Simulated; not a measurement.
# TiP2O7 — coordination and 17O quadrupole coupling

Cell: a computed structure from the Materials Project (it need not be an observed phase), atoms as given.

Space group Pa-3 (No. 205); a = 8.1327 Å.

| site | Wyckoff | site symmetry | x | y | z |
| --- | --- | --- | --- | --- | --- |
| Ti | 4a | .-3. | 0.5000 | 0.5000 | 0.0000 |
| P | 8c | .3. | 0.1113 | 0.8887 | 0.3887 |
| O13 | 24d | 1 | 0.0847 | 0.9420 | 0.2137 |
| O37 | 4b | .-3. | 0.0000 | 0.0000 | 0.5000 |

One atom of each set is listed.

Computed with an electronic-structure code: DFT, r2SCAN, plane waves and PAW, scalar-relativistic, 500 eV cutoff, Γ-centred 3×3×3 k-points, Fermi–Dirac smearing 0.02 eV.

Q(17O) = -25.58 mb.

Q: Rank these O sites by |C_Q|, smallest first.
A. O13: 1 P at 1.50 Å, 1 Ti at 1.93 Å, angle 167°
B. O37: 2 P at 1.57 Å, angle 180°

A: A (6.13 MHz, η = 0.04), B (9.79 MHz, η = 0.00).

An axis of threefold or higher order runs through O37, so V_zz lies along it and η is zero. At O13 V_zz points along the shorter of its two bonds, to P (within 3°). Like point charges on the first shell alone (each adding as 1/d³) would give the same order.

The largest force is 0.3 eV/Å, so the atoms aren't at the calculated equilibrium and relaxing them would move these values.

The run behind this (40 atoms in its input) took 42 s of wall time on one thread of Intel Xeon 6975P-C (Granite Rapids). Command: `dft run input.yaml --threads 1 --pin off --max-ram 2560MiB --backend cpu --events-out ev --progress --plain --runs-dir out`. The host was shared, so the time is rough. The program was a development build.
